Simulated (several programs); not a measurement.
Many methods on one cell: Cs₃Bi (Fm-3m)

Cs₃Bi (Fm-3m) from a database of computed structures, relaxed with r2SCAN in the unnamed code, was computed with several methods. Space group Fm-3m (No. 225), cubic; conventional cell a = 9.361 Å, 51.27 Å³ an atom. Cs is surrounded by 4 Cs at 4.05 Å and 4 Bi at 4.05 Å; Cs is surrounded by 8 Cs at 4.05 Å; Bi is surrounded by 8 Cs at 4.05 Å. No spin polarisation and no zero-point or thermal motion.

Space group Fm-3m (No. 225). a = 9.361 Å, b = 9.361 Å, c = 9.361 Å, α = 90.00°, β = 90.00°, γ = 90.00°

| atom | site | symmetry | x | y | z |
| --- | --- | --- | --- | --- | --- |
| Cs | 8c | -43m | 0.2500 | 0.7500 | 0.7500 |
| Cs | 4b | m-3m | 0.5000 | 0.0000 | 0.0000 |
| Bi | 4a | m-3m | 0.0000 | 0.0000 | 0.0000 |

Gaps and times are for a single point on this cell; volume and bulk modulus come from each method's own relaxation or energy curve at fixed shape. Times are rough, from shared hosts (Arm Neoverse V2; Intel Xeon 6975P-C), and each method has its own mesh and cell size. A dagger marks a closed or tiny gap in a crystal that DFT finds insulating: a failure of the method or a wrong SCF state. PM6 (MOPAC), PM7 (MOPAC), GFN2-xTB (tblite) treat a cluster of cells at its zone centre, which samples few k points: where these miss a band edge, the gap comes out too large for that reason alone. Gaps from k meshes are read at a limited set of points (mesh, symmetry points, PBE's band edges), so each method's own least gap may be somewhat smaller. xTB and the PM methods were fitted mostly to molecules, and can miss a solid's gap by electronvolts. Minimal bases can be far off for gaps. Times of the plane-wave ladder aren't listed, since it ran on unlike processors and cards. GLLB-SC's gap includes the derivative discontinuity. G0W0 is at finite bands, cutoff and mesh. d marks a direct gap, i an indirect one (no mark: not told apart), a dash a value that wasn't computed or didn't pass its checks.

```csv
method,kind,gap (eV),own volume (Å³/atom),bulk modulus (GPa),atoms computed,processor time
PBEsol,semilocal,–,48.36,–,4,–
PM6 (MOPAC),semi-empirical,3.28,–,–,cluster,–
GFN2-xTB (tblite),tight binding,0.00†,–,–,cluster,–
light PBE (260 eV and a coarse mesh),light plane-wave,0.25 i,–,–,4,1.3 s
PM7 (MOPAC),semi-empirical,1.79,–,–,cluster,–
PBE,semilocal,0.33 i,53.63,8,4,–
LDA,semilocal,0.13 i,44.81,–,4,–
r2SCAN,semilocal,0.81 i,51.27,10,4,–
PBE/SZV (CP2K),small basis,overlap 0.11†,–,–,4,–
PBE/DZVP (CP2K),small basis,0.35 i,54.59,9,4,–
PBE+SOC,semilocal,overlap 0.03,–,–,4,–
GLLB-SC (GPAW),model potential,1.82,–,–,4,–
PBE/single zeta (GPAW),small basis,0.33 i,–,–,4,–
G0W0@PBE (140 eV screening cutoff),many-body,0.80,–,–,4,–
PBE0,hybrid,1.36 i,–,–,4,–
HSE06,hybrid,0.80 i,52.17,–,4,–
DDH-PBE0,hybrid,0.78 i,–,–,4,–
G0W0@HSE06 (140 eV screening cutoff),many-body,1.05,–,–,4,–
G0W0@r2SCAN (210 eV screening cutoff),many-body,1.02,–,–,4,–
```

Against HSE06 (0.80 eV) and with closed or daggered gaps left aside, the nearest gap at the points sampled is that of G0W0@PBE (140 eV screening cutoff) (0.00 eV) and the farthest that of PM6 (MOPAC) (+2.48 eV). HSE06 is only a yardstick of convenience, and nearness to it can be luck.

Volumes against r2SCAN's: PBEsol -5.7 %, PBE +4.6 %, LDA -12.6 %, PBE/DZVP (CP2K) +6.5 %, HSE06 +1.8 %.

Runs without a result: GFN1-xTB (tblite) (single point).

Only the rows marked +SOC include spin-orbit coupling.
